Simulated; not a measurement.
Calculated gradients around a point defect for WO3 with nitrogen replacing W

Defect: nitrogen replacing W, cell charge -1, 32 atoms; a supercell of WO3 (space group P2_1/c) built from a Materials Project structure (computed, not necessarily an observed phase), with the ions relaxed around the defect (PBE).

```
N W O
1.0
    -0.20166    5.20732    7.69055
     5.10418    0.00000    7.69055
     5.30584    5.20732    0.00000
N W O
1 7 24
Direct
  0.15667 0.46075 0.23472
  0.59171 0.13020 0.63874
  0.66370 0.12521 0.11347
  0.11960 0.66917 0.63462
  0.38980 0.89439 0.35175
  0.88282 0.40407 0.85126
  0.86431 0.35975 0.38021
  0.35182 0.86081 0.88586
  0.90219 0.32261 0.13647
  0.39602 0.81597 0.63966
  0.22669 0.78194 0.44491
  0.70707 0.30400 0.96305
  0.58736 0.19447 0.35968
  0.09679 0.72738 0.83808
  0.37732 0.40145 0.64533
  0.89660 0.91164 0.15109
  0.53564 0.97455 0.28166
  0.03275 0.48186 0.77574
  0.10319 0.11126 0.86093
  0.62195 0.61332 0.34540
  0.30461 0.36479 0.10895
  0.85373 0.86971 0.59294
  0.16538 0.49707 0.37032
  0.63690 0.08615 0.89034
  0.36149 0.93235 0.10304
  0.86044 0.42746 0.60501
  0.14174 0.14036 0.40110
  0.64491 0.65018 0.88993
  0.30255 0.70175 0.04691
  0.77718 0.22266 0.53123
  0.98832 0.52386 0.21370
  0.45874 0.03887 0.71391
```

Sites (sets of like atoms) are named by element and the number of their first atom in this list.

The defect sits at fractional position (0.1567, 0.4608, 0.2347).

The numbers come from a DFT calculation (PBE, plane waves and PAW, scalar-relativistic, 420 eV cutoff, Γ-centred 3×3×3 k-points, Fermi–Dirac smearing 0.01 eV, cell charge -1).

C_Q = eQV_zz/h, which is 24.18 MHz for Q = 1 b and V_zz = 10²¹ V/m²; η = (V_xx − V_yy)/V_zz.

Moments used: Q(14N) = 20.44 mb; Q(17O) = -25.58 mb. A dash for C_Q marks nuclei without such a moment.

Q: What gradients do the nuclei at and around the defect feel?

A: The run is not spin-polarised.

| site | atoms alike | distance (Å) | V_zz (10²¹ V/m²) | η | C_Q (MHz) |
| --- | --- | --- | --- | --- | --- |
| N | 1 | 0.00 | -1.93 | 0.24 | -0.953 |
| O23 | 1 | 1.22 | -21.3 | 0.87 | 13.2 |
| O21 | 1 | 1.26 | 20.8 | 0.77 | -12.9 |
| O31 | 1 | 1.30 | 22.9 | 0.72 | -14.1 |
| O27 | 1 | 2.80 | 4.73 | 0.02 | -2.92 |
| O14 | 1 | 2.95 | -1.92 | 0.58 | 1.19 |
| O29 | 1 | 2.99 | -4.48 | 0.16 | 2.77 |
| O16 | 1 | 3.00 | -2.91 | 0.40 | 1.80 |
| W7 | 1 | 3.14 | 24.9 | 0.25 | – |
| O26 | 1 | 3.16 | 3.96 | 0.13 | -2.45 |
| O13 | 1 | 3.25 | 5.54 | 0.17 | -3.43 |
| O17 | 1 | 3.31 | 2.90 | 0.72 | -1.80 |
| W8 | 1 | 4.65 | 18.42 | 0.64 | – |
| O28 | 1 | 5.16 | 4.42 | 0.41 | -2.74 |

The nearest sites are listed, then the nearest (where missing) and the farthest of each element: 14 of 32 sites, with |V_zz| up to 37.9 on the others.

In the pure host the sites of O and W aren't cubic and carry a gradient already, which isn't given here, so their values aren't the defect's effect alone.

The impurity has 3 O at 1.22–1.30 Å. It stands 1.0 Å off the host's site.

The defect repeats with the cell of 32 atoms, so it feels its images. O28 lies about as near to a second image as to the first, so V_zz and η there (zeros too) aren't those beside a lone defect. A uniform background compensates the cell's charge. Without spin–orbit coupling the gradients at and beside W can be off by some per cent, at some sites by more. Where η is near 1 the sign of V_zz means little.

Cost: the run behind this (32 atoms in its input) needed 23 min of wall time on one thread of Intel Xeon 6975P-C (Granite Rapids). The command was `dft run input.yaml --threads 1 --pin off --max-ram 3072MiB --backend cpu --events-out ev --progress --plain --runs-dir out`. The machine was shared with other jobs. The program was a development build.
